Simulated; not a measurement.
GaN: random displacements

Method: DFT PBE, scalar-relativistic, plane waves, PAW. The runs took a 420 eV cutoff, a Γ-centred 6×6×6 mesh and Gaussian smearing (0.05 eV). No spin polarisation. Energies are free energies at this smearing, counted from the undisturbed cell; pressure is positive in compression.

The starting cell (relaxed at this level; this zinc-blende form isn't the usual structure):

```xyz
8
Lattice="4.5485 0.0000 0.0000 0.0000 -4.5485 0.0000 0.0000 0.0000 -4.5485" Properties=species:S:1:pos:R:3 pbc="T T T"
Ga    0.0000    0.0000    0.0000
Ga    2.2742   -2.2742    0.0000
Ga    2.2742    0.0000   -2.2742
Ga    0.0000   -2.2742   -2.2742
N     3.4114   -3.4114   -3.4114
N     1.1371   -1.1371   -3.4114
N     1.1371   -3.4114   -1.1371
N     3.4114   -1.1371   -1.1371
```

The atoms are displaced (Å, in the unstrained cell):

```csv
atom,ux,uy,uz
Ga1,0.114,-0.013,0.100
Ga2,0.014,0.055,0.012
Ga3,-0.081,-0.051,-0.089
Ga4,0.027,-0.119,-0.281
N5,0.040,0.044,-0.199
N6,-0.024,0.097,0.284
N7,-0.007,0.009,0.166
N8,-0.083,-0.021,0.007
```

Strain (Voigt, engineering shear): (-0.0007, 0.0084, 0.0050, -0.0066, 0.0078, 0.0131).

**Question.** What are the energy change, the stress and the forces?

**Answer.** ΔE = 354.0 meV/atom; stress (xx, yy, zz, yz, xz, xy; compression positive) (10.54, 8.92, -0.77, 3.66, 4.23, 6.91) GPa; gap on the mesh 0.57 eV.
| atom | Fx (eV/Å) | Fy | Fz |
| --- | --- | --- | --- |
| Ga1 | -1.41 | -1.13 | -2.38 |
| Ga2 | -0.44 | 0.13 | -1.26 |
| Ga3 | 5.03 | 4.09 | 5.03 |
| Ga4 | -0.67 | 0.61 | 4.75 |
| N5 | -1.32 | -1.21 | 2.01 |
| N6 | -2.90 | -3.50 | -5.20 |
| N7 | 0.26 | 0.29 | -2.30 |
| N8 | 1.46 | 0.73 | -0.64 |

Cost: 1 run of about 0.7 core-minutes, on Arm Neoverse V2 (shared hosts).